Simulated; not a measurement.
Write the native input for the program that does the following.

```yaml
Task: band structure
Functional: HSE06
Potentials_or_basis: built-in PAW
Cutoff: "420 eV (not typed: the program's choice for these potentials)"
k_mesh: 4 × 4 × 4
Occupations: fermi-dirac, width 0.05 eV
Spin: no spin polarisation
Path: "[[\"G\", \"X\", \"W\", \"K\", \"G\", \"L\", \"U\", \"W\", \"L\", \"K\"], [\"U\", \"X\"]]"
Points_for_each_segment_of_the_path: 4
```

The system is HgS.

```
CELL_PARAMETERS angstrom
0.00000 2.79076 2.79076
2.79076 0.00000 2.79076
2.79076 2.79076 0.00000
ATOMIC_POSITIONS crystal
Hg 0.00000 0.00000 0.00000
S 0.50000 0.50000 0.50000
```

Measurements of this composition are mostly on another form, of space group No. 152.

One way to write it, as run:

input.yaml

```yaml
crystal:
  lattice:
    - [0.0, 2.790765, 2.790765]
    - [2.790765, 0.0, 2.790765]
    - [2.790765, 2.790765, 0.0]
  atoms:
    - { symbol: Hg, position: [0.0, 0.0, 0.0] }
    - { symbol: S, position: [0.5, 0.5, 0.5] }
hamiltonian:
  xc: hse06
  pseudopotentials: { kind: paw }
kpoints:
  mp_grid: { grid: [4, 4, 4] }
  band_path:
    path:
      - [[0.0, 0.0, 0.0], [0.5, 0.0, 0.5], [0.5, 0.25, 0.75], [0.375, 0.375, 0.75], [0.0, 0.0, 0.0], [0.5, 0.5, 0.5], [0.625, 0.25, 0.625], [0.5, 0.25, 0.75], [0.5, 0.5, 0.5], [0.375, 0.375, 0.75]]
      - [[0.625, 0.25, 0.625], [0.5, 0.0, 0.5]]
    npoints: 4
scf:
  occupations: { method: fermi_dirac, width: 0.05 }
  n_extra_bands: 6
output:
  forces: true
  stress: true
  eigenvalues: true
  fatbands: false
```

Potentials or basis: built-in PAW.

The run is started by

```bash
$ dft run input.yaml --threads 2 --pin off --max-ram 5632MiB --backend cpu --events-out ev --progress --plain --runs-dir out
```

Results of the run:

```json
{
  "Pressure": "-2.4 GPa",
  "Band gap on the k mesh": "none (metal or under the smearing width)"
}
```

Caveat: the k mesh is coarse (spacing up to 0.49 Å⁻¹), so the values aren't converged, least of all with exact exchange; spin-orbit coupling is left out, which moves the levels of the heavy elements; the PAW data sets come from PBE, with cores solved anew for the run's functional, which leaves a small shift of forces and pressure; the thresholds are loose for stress.

Wall time 55 s on 2 threads of Arm Neoverse V2, on a shared host, peak memory 0.62 GiB.
